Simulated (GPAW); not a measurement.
# CuPd (Skaergaardite) (Pm-3m) in GPAW: a series of runs

One crystal, CuPd (Skaergaardite), is run at these levels: RPBE, PBEsol; tasks: single point.

Program: GPAW 26.7.0. These are calculated values, not measurements. Logs are shortened: lines on timing, memory, paths and dates and some standing lists are left out, and cuts for length are marked. The log counts tension as positive stress, the text compression.

## Step 1: The structure

It takes space group Pm-3m (No. 221, cubic). Conventional cell: a = 2.988 Å, b = 2.988 Å, c = 2.988 Å, α = 90.00°, β = 90.00°, γ = 90.00°. Pd (site symmetry m-3m) is surrounded by 8 Cu at 2.59 Å. Cu (site symmetry m-3m) is surrounded by 8 Pd at 2.59 Å.

## Step 2: Single point, RPBE

Input file run.py:

```python
from ase.dft.bandgap import bandgap
from ase.io import read, write
from ase.units import Bohr, GPa
from gpaw import GPAW, PW
from gpaw.elf import elf_from_dft_calculation

atoms = read('CuPd.xyz')

calc = GPAW(mode=PW(600),
            xc='RPBE',
            kpts={'size': (9, 9, 9), 'gamma': True},
            occupations={'name': 'methfessel-paxton', 'order': 0, 'width': 0.05},
            nbands=26,
            convergence={'density': 1e-05, 'energy': 1e-05},
            maxiter=150,
            txt='gpaw.txt')
atoms.calc = calc
energy = atoms.get_potential_energy()
forces = atoms.get_forces()
stress = atoms.get_stress()
calc.write('gs.gpw')
write('result.traj', atoms)
print(f'Energy: {energy:.6f} eV')
print('Forces (eV/A):')
print(forces.round(4))
print('Stress (GPa):', (stress / GPa).round(3))
print('Fermi level:', round(calc.get_fermi_level(), 4), 'eV')
print(f'Gap: {bandgap(calc)[0]:.4f} eV, direct: {bandgap(calc, direct=True)[0]:.4f} eV')

# fields on the real-space grid
write('density.cube', atoms, data=calc.get_pseudo_density() * Bohr**3)
write('potential.cube', atoms, data=calc.get_electrostatic_potential())
write('elf.cube', atoms, data=elf_from_dft_calculation(calc).data)
```

Input file CuPd.xyz:

```xyz
2
Lattice="2.9880000000 0.0000000000 0.0000000000 0.0000000000 2.9880000000 0.0000000000 0.0000000000 0.0000000000 2.9880000000" Properties=species:S:1:pos:R:3 pbc="T T T"
Pd     1.4940000000      1.4940000000      1.4940000000
Cu     0.0000000000      0.0000000000      0.0000000000
```

Potentials or basis: the program's PAW data sets (release 1.2.1) made for this functional, pw.

Started as:

```
$ OMP_NUM_THREADS=1 python run.py
```

gpaw.txt:

```text
__  _  _
 | _ |_)|_||  |
 |__||  | ||/\| - 26.7.0

Input parameters:
  mode=PW(ecut=600.0),
  convergence={'density': 1e-05, 'energy': 1e-05},
  kpts=MonkhorstPack(size=(9, 9, 9), gamma=True),
  maxiter=150,
  nbands=26,
  occupations=Occupations(name='methfessel-paxton', order=0, width=0.05),
  xc=XC(name='RPBE')

Diagonalizing LCAO Hamiltonian
Converting LCAO to pw mode
   .------.
  /|      |
 * |      |
 | |  Pd  |
 | .------.
 |/      /
 Cu-----*

Atoms  # Å, Bohr magnetons
|   | symbol |        x |        y |        z |    initial magnetic moments |
|---|--------|----------|----------|----------|-----------------------------|
| 0 |     Pd | 1.494000 | 1.494000 | 1.494000 | ( 0.0000,  0.0000,  0.0000) |
| 1 |     Cu | 0.000000 | 0.000000 | 0.000000 | ( 0.0000,  0.0000,  0.0000) |

Unit cell  # Å
| periodic |        x |        y |        z |  lengths |    angles |
|----------|----------|----------|----------|----------|-----------|
|      yes | 2.988000 | 0.000000 | 0.000000 | 2.988000 | 90.000000 |
|      yes | 0.000000 | 2.988000 | 0.000000 | 2.988000 | 90.000000 |
|      yes | 0.000000 | 0.000000 | 2.988000 | 2.988000 | 90.000000 |

Number of symmetries: 48
Symmetry operations  # r_c * U_cc + t_c -> r_c
|    | kind |            matrix            |
|----|------|------------------------------|
|  0 |  E   |  1, 0, 0,  0, 1, 0,  0, 0, 1 |
|  1 |  σ   |  1, 0, 0,  0, 1, 0,  0, 0,-1 |
|  2 |  σ   |  1, 0, 0,  0, 0, 1,  0, 1, 0 |
|  3 |  C4  |  1, 0, 0,  0, 0, 1,  0,-1, 0 |
|  4 |  C4  |  1, 0, 0,  0, 0,-1,  0, 1, 0 |
|  5 |  σ   |  1, 0, 0,  0, 0,-1,  0,-1, 0 |
|  6 |  σ   |  1, 0, 0,  0,-1, 0,  0, 0, 1 |
|  7 |  C2  |  1, 0, 0,  0,-1, 0,  0, 0,-1 |
|  8 |  σ   |  0, 1, 0,  1, 0, 0,  0, 0, 1 |
|  9 |  C2  |  0, 1, 0,  1, 0, 0,  0, 0,-1 |
| 10 |  C3  |  0, 1, 0,  0, 0, 1,  1, 0, 0 |
| 11 |  S6  |  0, 1, 0,  0, 0, 1, -1, 0, 0 |
| 12 |  S6  |  0, 1, 0,  0, 0,-1,  1, 0, 0 |
| 13 |  C3  |  0, 1, 0,  0, 0,-1, -1, 0, 0 |
| 14 |  C4  |  0, 1, 0, -1, 0, 0,  0, 0, 1 |
| 15 |  S4  |  0, 1, 0, -1, 0, 0,  0, 0,-1 |
| 16 |  C3  |  0, 0, 1,  1, 0, 0,  0, 1, 0 |
| 17 |  S6  |  0, 0, 1,  1, 0, 0,  0,-1, 0 |
| 18 |  σ   |  0, 0, 1,  0, 1, 0,  1, 0, 0 |
| 19 |  C4  |  0, 0, 1,  0, 1, 0, -1, 0, 0 |
| 20 |  C2  |  0, 0, 1,  0,-1, 0,  1, 0, 0 |
| 21 |  S4  |  0, 0, 1,  0,-1, 0, -1, 0, 0 |
| 22 |  S6  |  0, 0, 1, -1, 0, 0,  0, 1, 0 |
| 23 |  C3  |  0, 0, 1, -1, 0, 0,  0,-1, 0 |
| 24 |  S6  |  0, 0,-1,  1, 0, 0,  0, 1, 0 |
| 25 |  C3  |  0, 0,-1,  1, 0, 0,  0,-1, 0 |
| 26 |  C4  |  0, 0,-1,  0, 1, 0,  1, 0, 0 |
| 27 |  σ   |  0, 0,-1,  0, 1, 0, -1, 0, 0 |
| 28 |  S4  |  0, 0,-1,  0,-1, 0,  1, 0, 0 |
| 29 |  C2  |  0, 0,-1,  0,-1, 0, -1, 0, 0 |
| 30 |  C3  |  0, 0,-1, -1, 0, 0,  0, 1, 0 |
| 31 |  S6  |  0, 0,-1, -1, 0, 0,  0,-1, 0 |
| 32 |  C4  |  0,-1, 0,  1, 0, 0,  0, 0, 1 |
| 33 |  S4  |  0,-1, 0,  1, 0, 0,  0, 0,-1 |
| 34 |  S6  |  0,-1, 0,  0, 0, 1,  1, 0, 0 |
| 35 |  C3  |  0,-1, 0,  0, 0, 1, -1, 0, 0 |
| 36 |  C3  |  0,-1, 0,  0, 0,-1,  1, 0, 0 |
| 37 |  S6  |  0,-1, 0,  0, 0,-1, -1, 0, 0 |
| 38 |  σ   |  0,-1, 0, -1, 0, 0,  0, 0, 1 |
| 39 |  C2  |  0,-1, 0, -1, 0, 0,  0, 0,-1 |
| 40 |  σ   | -1, 0, 0,  0, 1, 0,  0, 0, 1 |
| 41 |  C2  | -1, 0, 0,  0, 1, 0,  0, 0,-1 |
| 42 |  C2  | -1, 0, 0,  0, 0, 1,  0, 1, 0 |
| 43 |  S4  | -1, 0, 0,  0, 0, 1,  0,-1, 0 |
| 44 |  S4  | -1, 0, 0,  0, 0,-1,  0, 1, 0 |
| 45 |  C2  | -1, 0, 0,  0, 0,-1,  0,-1, 0 |
| 46 |  C2  | -1, 0, 0,  0,-1, 0,  0, 0, 1 |
| 47 |  i   | -1, 0, 0,  0,-1, 0,  0, 0,-1 |

BZ-sampling:
  Number of BZ points: 729
  Number of IBZ points: 35

  Monkhorst-Pack size: [9, 9, 9]
  Monkhorst-Pack shift: [0, 0, 0]

K-points  # in reciprocal-cell coordinates
|     |                                coordinates |     weight |
|-----|--------------------------------------------|------------|
|   0 | (  0.00000000,   0.00000000,   0.00000000) | 0.00137174 |
|   1 | (  0.11111111,   0.00000000,   0.00000000) | 0.00823045 |
|   2 | (  0.11111111,   0.11111111,   0.00000000) | 0.01646091 |
|   3 | (  0.11111111,   0.11111111,   0.11111111) | 0.01097394 |
|   4 | (  0.22222222,   0.00000000,   0.00000000) | 0.00823045 |
|   5 | (  0.22222222,   0.11111111,   0.00000000) | 0.03292181 |
|   6 | (  0.22222222,   0.11111111,   0.11111111) | 0.03292181 |
|   7 | (  0.22222222,   0.22222222,   0.00000000) | 0.01646091 |
|   8 | (  0.22222222,   0.22222222,   0.11111111) | 0.03292181 |
|   9 | (  0.22222222,   0.22222222,   0.22222222) | 0.01097394 |
| ... |                                            |            |
|  34 | (  0.44444444,   0.44444444,   0.44444444) | 0.01097394 |

Plane wave coefficients: 905
Cutoff: 600.0 eV

Spin-components: 1 (collinear spins)
Bands:           26
Projectors:      12
Spin-degeneracy: 2
Datatype:        complex128

Parallelization:
  kpt:    1
  domain: 1
  band:   1

Density:
  Valence electrons: 27.0
  Components: 1
  Grid points: [18 18 18]
  Charge: 0.0  # |e|

Potential:
  Grid points: [18 18 18]

species:
  Pd:
    name:    Palladium
    Z:       46.0
    valence: 16
    core:    30
    charge:  0.0  # [|e|]
    compensation charges:
      type: gauss
      rc: 0.38  # [Å]
      lmax: 2
    cutoffs:
      filter: 2.38  # [Å]
      core: 2.28  # [Å]
    projectors
    | kind |    occ | energy [eV] | rcut [Å] |
    |------|--------|-------------|----------|
    |   5s |  0.000 |      -3.225 |    1.228 |
    |   4p |  6.000 |     -51.131 |    1.360 |
    |   5p |  0.000 |      -0.373 |    1.360 |
    |   4d | 10.000 |      -3.964 |    1.228 |
    |    s |        |      23.987 |    1.228 |
    |    d |        |      23.247 |    1.228 |

    Using partial waves for Pd as LCAO basis

  Cu:
    name:    Copper
    Z:       29.0
    valence: 11
    core:    18
    charge:  0.0  # [|e|]
    compensation charges:
      type: gauss
      rc: 0.33  # [Å]
      lmax: 2
    cutoffs:
      filter: 2.06  # [Å]
      core: 2.43  # [Å]
    projectors
    | kind |    occ | energy [eV] | rcut [Å] |
    |------|--------|-------------|----------|
    |   4s |  1.000 |      -4.495 |    1.164 |
    |   4p |  0.000 |      -0.718 |    1.164 |
    |   3d | 10.000 |      -4.953 |    1.058 |
    |    s |        |      22.716 |    1.164 |
    |    p |        |      26.494 |    1.164 |
    |    d |        |      22.259 |    1.058 |

    Using partial waves for Cu as LCAO basis

Reference energy: -182262.970175  # eV

eigensolver:
  PPCG
  Converge bands: occupied
  niter=2

density mixing:
  MSR1-Mixer
  Pratt-step length: 0.05
  Maximum mixing coefficient: 0.75
  Old densities: 10
  SVD Regularization: 0.005
  Good broyden scale: 1.0
  Trust region scale: 1.0
  Backstep threshold: 4.0
  History deletion threshold: 6.0
  Fourier metric: weight=20.0, sigma=0.015

occupation numbers:
  Methfessel-Paxton:
    width: 0.0500  # eV
    order: 0

poisson solver:
  ecut: 4800.0  # eV

xc functional:
  name: RPBE with 2 nearest neighbor stencil

convergence criteria:
- Maximum integral of absolute [dens]ity change: 1e-05 electrons / valence electron
- Maximum [total energy] change in last 3 cyles: 1e-05 eV / valence electron
- Maximum integral of absolute [eigenst]ate change: 4e-08 eV^2 / valence electron
maximum number of iterations: 150

SCF iterations
|iter     | |      energy | eigst |  dens |
|---------|-|-------------|-------|-------|
|iter:   1| |   -8.487620 | -0.06 |       |
|iter:   2| |   -7.909280 | -2.51 | -0.95 |
|iter:   3| |   -7.101497 | -1.48 | -1.02 |
|iter:   4| |   -6.661077 | -2.42 | -1.40 |
|iter:   5| |   -6.641661 | -3.46 | -1.93 |
|iter:   6| |   -6.636150 | -3.22 | -2.09 |
|iter:   7| |   -6.634039 | -4.51 | -2.46 |
|iter:   8| |   -6.634032 | -5.96 | -3.33 |
|iter:   9| |   -6.634035c| -6.68 | -3.84 |
|iter:  10| |   -6.634035c| -7.67c| -5.09c|

Converged in 10 steps
Energy contributions relative to reference atoms: (reference = -182262.970175)

Energy contributions:
  Kinetic:          -9.511700
  Coulomb:           3.005091
  Zero:             -0.083373
  External:          0.000000
  Xc:               -0.042798
  Entropy:          -0.002512
  Spinorbit:         0.000000
  ----------------------------
  Free energy:      -6.635291
  Extrapolated:     -6.634035

dipole moment: (-6.465447, -6.465447, -6.465447)  # |e|*Ang

Fermi level: 8.480
Eigenvalues  # (at kpt = [0.000, 0.000, 0.000])
| band index |      eig [eV] | occ [0-2] |
|------------|---------------|-----------|
|          0 |       -40.998 |     2.000 |
|        ... |               |           |
|          6 |         6.110 |     2.000 |
|          7 |         6.110 |     2.000 |
|          8 |         6.110 |     2.000 |
|          9 |         7.402 |     2.000 |
|         10 |         7.402 |     2.000 |
|         11 |         8.385 |     1.993 |
[... 8 lines left out ...]
|         20 |        30.943 |     0.000 |
|         21 |        30.943 |     0.000 |
|        ... |               |           |
|         25 |        39.621 |     0.000 |

No gap
No difference between direct/indirect transitions

Forces  # eV/Ang
|        x |        y |        z |
|----------|----------|----------|
| -0.00000 | -0.00000 |  0.00000 |  # Pd   0
| -0.00000 | -0.00000 | -0.00000 |  # Cu   1

Stress tensor  # eV/Ang^3
|         x |         y |         z |
|-----------|-----------|-----------|
| -0.062817 |  0.000000 |  0.000000 |
|  0.000000 | -0.062817 |  0.000000 |
|  0.000000 |  0.000000 | -0.062817 |

# Writing to gs.gpw (mode='')
```

Run time: 19 s. Hardware: 1 thread of Intel Xeon at 2.70GHz, shared host; peak memory 0.15 GiB.

Results:

```yaml
Free_energy: -6.6353 eV
Pressure: 10.1 GPa
Band_gap_on_the_k_mesh: none (metal or under the smearing width)
```

Caveat: with these Cu and Au data sets, volumes or pressures lay over 1.5 % or 2 GPa off other programs in two to four cells of ten.

[end of part 1 of 2]
